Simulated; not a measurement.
Density of states of Ni$_{3}$Se$_{2}$ (R32, a = 5.936 Å, b = 5.936 Å, c = 7.124 Å, α = 90.00°, β = 90.00°, γ = 120.00°), in states per eV and primitive cell, averaged over bins of 0.5 eV. Theory: DFT PBEsol, scalar-relativistic, plane waves, PAW.

Settings: cutoff 420 eV, Γ-centred mesh 12×12×12 on the computed 5-atom cell, Gaussian smearing of 0.10 eV; no spin polarisation.

The cell is relaxed at this level. The states (both spins) are summed by tetrahedra on a 18×18×18 mesh at the self-consistent density. Energies are bin centres; the table starts no lower than −8 eV and ends at 6 eV, or lower where the solved bands end.

It is a metal at this level.

```csv
E − E_F (eV),total,Ni 3d,Se 4p,Ni 4s,Se 4s
-7.40,0.92,0.09,0.61,0.20,0.02
-6.90,3.62,0.40,2.33,0.76,0.09
-6.40,2.25,0.36,1.42,0.37,0.07
-5.90,1.91,0.38,1.27,0.18,0.04
-5.40,3.86,1.09,2.53,0.16,0.03
-4.90,4.43,1.65,2.54,0.15,0.03
-4.40,5.81,2.37,3.23,0.09,0.03
-3.90,1.18,0.51,0.63,0.01,0.01
-3.40,0.07,0.06,0.00,0.00,0.00
-2.90,6.03,5.55,0.19,0.06,0.02
-2.40,8.30,7.58,0.22,0.22,0.03
-1.90,11.06,9.92,0.55,0.24,0.06
-1.40,14.96,14.00,0.50,0.14,0.07
-0.90,6.80,5.90,0.61,0.07,0.06
-0.40,4.10,3.00,0.79,0.07,0.08
0.10,1.96,1.31,0.48,0.03,0.06
0.60,3.31,1.94,1.18,0.05,0.04
1.10,3.29,1.73,1.37,0.07,0.03
1.60,0.12,0.05,0.05,0.01,0.00
2.10,0.13,0.02,0.02,0.05,0.01
2.60,0.36,0.05,0.05,0.15,0.02
3.10,0.97,0.11,0.11,0.41,0.07
3.60,1.89,0.18,0.22,0.75,0.13
4.10,2.67,0.22,0.33,0.94,0.12
4.60,1.77,0.12,0.23,0.54,0.07
5.10,1.59,0.09,0.23,0.49,0.05
5.60,2.22,0.12,0.28,0.57,0.04
```

The columns after the total are the Löwdin projections on the occupied valence shells of the potentials. The rest of the total lies in shells that are empty in the free atom, which aren't projected, and between the atoms.

A ferromagnetic start lost its moments in a first run, so spin was left out; other magnetic orders weren't tried.

Cost: 1 run of about 6.1 core-minutes, on Arm Neoverse V2 (shared hosts).